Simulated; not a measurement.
An input:

```yaml
crystal:
  lattice:
    - [2.7351988376, 0.0, 0.0]
    - [-1.3675994188, 2.3687516778, 0.0]
    - [0.0, 0.0, 4.319]
  atoms:
    - { symbol: Os, position: [0.3333333333, 0.6666666667, 0.25] }
    - { symbol: Os, position: [0.6666666667, 0.3333333333, 0.75] }
hamiltonian:
  xc: r2scan
  pseudopotentials:
    kind: paw
    paw:
      Os: "pseudopotentials/Os.paw"
basis:
  ecutwfc: 500
  fft_grid_basis: typed
kpoints:
  mp_grid: { grid: [13, 13, 7], shift: [0, 0, 0] }
magnetization:
  spin_polarized: false
scf:
  occupations: { method: fermi_dirac, width: 0.1 }
relax:
  max_steps: 60
  f_tol: 0.01
  cell: {}
```

Terminal output

```
Engine: dft, x86_64-unknown-linux-gnu
Pseudopotentials: kind: paw
Pseudopotential: Os, paw, valence charge 16, recommended cutoff 500 eV (meta_gga) 
Functional definition: r2SCAN
  parameter k0 = 0.174
  parameter k1 = 0.065
  parameter a1 = 4.9479
  exchange = r2scan_x(k0 = k0, k1 = k1, a1 = a1)
  correlation = r2scan_c
Crystal: 2 atoms, lattice volume = 27.983 Å³
Basis set: ecut = 500 eV, 687 PW (Γ), exchange–correlation on 80×80×128 points (64 copies of the dense FFT grid, shifted against one another)
Bands: 20, of which v1, the nominal top of the filled ones, is band 16 counted from 1 (15 counted from 0)
Symmetry: 24 space group operations
Space group: P63/mmc (ITA 194), of the structure as read, at distance tolerance 3.0e-5 Å
k-points: 84 of 1183
Non-local potential: Os, projectors of the file, l = 0: 3, l = 1: 2, l = 2: 2, l = 3: 1
PAW form: soft (Blöchl's): semilocal exchange-correlation on the pseudo side does not see the compensation charge
PAW frozen core: Os, regenerated for the run's functional (the file was generated under x = pbe(κ = 0.804, μ = 0.2195149727645171), c = pbe(β = 0.06672455060314922))
PAW one-centre angular grid: Os, 590 points (default); XC on 160 Gauss nodes
Initial density: superposition of atomic densities (neutral atoms: chi_scale 0, normalization atom), corrected by the library's trained network
Initial wavefunctions: pseudopotential atomic-orbital guess
Functional: x = r2scan, c = r2scan; τ floored in thin density (d = 2e-4 eV/Å³)
SCF iter   1: F=—  HF=-22795.224433 eV  |F-HF|=—  |Δ(HF+E_count)|=         —  Δρ=1.07e-2  dr2=6.15e-3  dr2_τ=3.94e-2  ethr=1.77e-3  ⟨swp⟩=4.5  Hψ=6710  notcnv=0
SCF iter   2: F=—  HF=-22795.275712 eV  |F-HF|=—  |Δ(HF+E_count)|=   5.13e-2  Δρ=6.57e-3  dr2=2.52e-3  dr2_τ=5.74e-4  ethr=1.92e-5  ⟨swp⟩=2.0  Hψ=3135  notcnv=0
SCF iter   3: F=—  HF=-22795.282167 eV  |F-HF|=—  |Δ(HF+E_count)|=   6.46e-3  Δρ=8.85e-4  dr2=1.83e-4  dr2_τ=2.24e-5  ethr=7.89e-6  ⟨swp⟩=3.0  Hψ=3157  notcnv=0
SCF iter   4: F=—  HF=-22795.282295 eV  |F-HF|=—  |Δ(HF+E_count)|=   1.29e-4  Δρ=4.30e-4  dr2=3.09e-5  dr2_τ=3.79e-6  ethr=5.72e-7  ⟨swp⟩=2.0  Hψ=2367  notcnv=0
SCF iter   5: F=—  HF=-22795.282367 eV  |F-HF|=—  |Δ(HF+E_count)|=   7.18e-5  Δρ=1.95e-4  dr2=7.86e-6  dr2_τ=9.90e-7  ethr=9.64e-8  ⟨swp⟩=2.0  Hψ=2363  notcnv=0
SCF iter   6: F=—  HF=-22795.282380 eV  |F-HF|=—  |Δ(HF+E_count)|=   1.32e-5  Δρ=2.42e-5  dr2=1.01e-7  dr2_τ=6.13e-9  ethr=3.13e-10  ⟨swp⟩=3.8  Hψ=7471  notcnv=0
SCF iter   7: F=-22795.282381 eV  HF=-22795.282381 eV  |F-HF|=9.15e-9  |Δ(HF+E_count)|=   2.32e-7  Δρ=6.37e-6  dr2=7.61e-9  dr2_τ=4.47e-10  ethr=3.13e-10  ⟨swp⟩=4.0  Hψ=5455  notcnv=0
...
SCF 3 converged in 7 iterations: F = -22795.282713 eV  dr2 = 2.13e-13
relax step   3: F+E_penalty+E_count = -22795.28271289 eV  Δ(F+E_penalty+E_count) = -3.324e-4 eV  max|allowed force component| = 2.220e-16 eV/Å  Δτ_max = 0.0000 Å  P = -0.024 GPa  Ω = 28.035 Å³  energy of the carried Pulay correction = -3.526e-5 eV  (7 SCF iters, accepted)
Initial wavefunctions: pseudopotential atomic-orbital guess (no wavefunctions were taken with the density)
iter 1 solved again at ethr=1.55e-8 eV; its pass at ethr=3.10e-3 eV (dr2=4.98e-6 eV) is discarded
SCF iter   1: F=—  HF=-22795.282763 eV  |F-HF|=—  |Δ(HF+E_count)|=         —  Δρ=1.02e-5  dr2=3.39e-9  dr2_τ=4.44e-8  ethr=1.55e-8  ⟨swp⟩=3.7  Hψ=11952  notcnv=0
SCF iter   2: F=—  HF=-22795.282755 eV  |F-HF|=—  |Δ(HF+E_count)|=   7.37e-6  Δρ=4.98e-6  dr2=7.78e-10  dr2_τ=1.04e-9  ethr=1.06e-11  ⟨swp⟩=2.4  Hψ=3148  notcnv=0
SCF iter   3: F=—  HF=-22795.282755 eV  |F-HF|=—  |Δ(HF+E_count)|=  8.69e-10  Δρ=5.12e-7  dr2=4.70e-11  dr2_τ=2.45e-11  ethr=2.43e-12  ⟨swp⟩=2.0  Hψ=2353  notcnv=0
SCF iter   4: F=-22795.282755 eV  HF=-22795.282755 eV  |F-HF|=7.28e-12  |Δ(HF+E_count)|=  2.18e-11  Δρ=1.53e-7  dr2=1.77e-12  dr2_τ=7.62e-13  ethr=1.00e-12  ⟨swp⟩=5.2  Hψ=6888  notcnv=0
SCF 4 converged in 4 iterations: F = -22795.282755 eV  dr2 = 1.77e-12
relax step   4: F+E_penalty+E_count = -22795.28275549 eV  Δ(F+E_penalty+E_count) = -4.260e-5 eV  max|allowed force component| = 2.082e-16 eV/Å  Δτ_max = 0.0000 Å  P = -0.023 GPa  Ω = 28.035 Å³  stress off target by 2.49e-2 GPa  SCF on the basis re-selected at this cell (its energy is not comparable with the rows above)  (4 SCF iters)
basis re-selected at this cell: Δ(F+E_penalty+E_count) = -4.260e-5 eV, ΔP = +0.001 GPa vs the last step (what re-selecting the basis moved, of the pressure what is left beyond the Pulay correction that the steps carried, after the strain that the cell walked since its last selection, with what the two solves' SCF thresholds leave and, on support functions, any second-order correction that the steps lacked; it is no measure of the basis error at this ecutwfc). This SCF's stress stands 2.49e-2 GPa from its target on what of the cell is left free (relax.cell.stress_tol is 5.00e-2 GPa) and its largest allowed force component is 2.08e-16 eV/Å (relax.f_tol is 1.00e-2 eV/Å): within both
SCF converged after 4 iterations
Free energy (F): -22795.282755 eV
Harris-Foulkes:  -22795.282755 eV  (|F-HF|=7.28e-12)
Internal energy: -22795.245918 eV  (E = F + TS)
E sigma→0 (E₀):  -22795.264337 eV
Entropy (-TS):   -0.036837 eV (-18.419 meV/atom)
Fermi energy:    25.823474 eV
--- Per-component energies (eV) ---
  E_band       = -165.842845
  E_kinetic    = 1126.056377
  E_local      = -1573.800900  (includes V_loc(G=0)·N_el)
  E_nonlocal   = -2.779490
  E_hartree    = 654.944859
  E_xc         = -506.060299
  E_vxc        = -628.565069  (∫ρ·V_xc dr)
  E_paw        = -18078.070630  (= ΣΔE_a)
  E_vpaw       = -433.350285  (= ΣTr[D̂ρ^β])
  E_aug_tail   = -0.000300  (compensation charges beyond the density's cutoff)
  E_vtau       = 36.707074  (kinetic-family band-sum trace: ∫τ·v_τ [+ j·A + Jᵃ·Aᵃ] dr)
  E_ewald      = -4414.765511
  E_core_change = -0.770026  (= ΣΔE_core)
  E_smearing   = -0.036837  (= −TS)
  E_closure    = 0.000000  (closes the sum)
  Σ components = -22795.282755   (vs F -22795.282755, Δ=0.00e0)
--- Forces (eV/Å), atoms counted from 1 ---
  atom   1  Os     0.00000000     0.00000000     0.00000000
  atom   2  Os     0.00000000    -0.00000000     0.00000000
  max |Σ_I F_I| component: 2.78e-17 eV/Å
--- Stress (GPa, compression-positive) ---
       -0.024854      -0.000000       0.000000
       -0.000000      -0.024854       0.000000
        0.000000       0.000000      -0.018268
  P = ⅓ Tr σ = -0.0227 GPa (-0.227 kbar)
--- Relaxed structure (3 steps of the walk, 2 accepted, 1 SCFs on fresh bases) ---
  F+E_penalty+E_count = -22795.28275549 eV   max|allowed force component| = 2.082e-16 eV/Å   (the final SCF, on the basis selected at the relaxed cell)
  cell:  # Å, volume = 28.0348 Å³
    - [2.739380630088023, 0.0, 0.0]
    - [-1.3696903150440114, 2.37237321629125, 0.0]
    - [0.0, 0.0, 4.313817918080882]
  atoms:
    - { symbol: Os, position: [0.33333333333333326, 0.6666666666666665, 0.24999999999999994] }
    - { symbol: Os, position: [0.6666666666666665, 0.33333333333333326, 0.7499999999999999] }
```

Run time: the r2SCAN relaxation behind this (2 atoms in its input) took 22 s (wall time) on one thread (processor not recorded). The program was a development build.
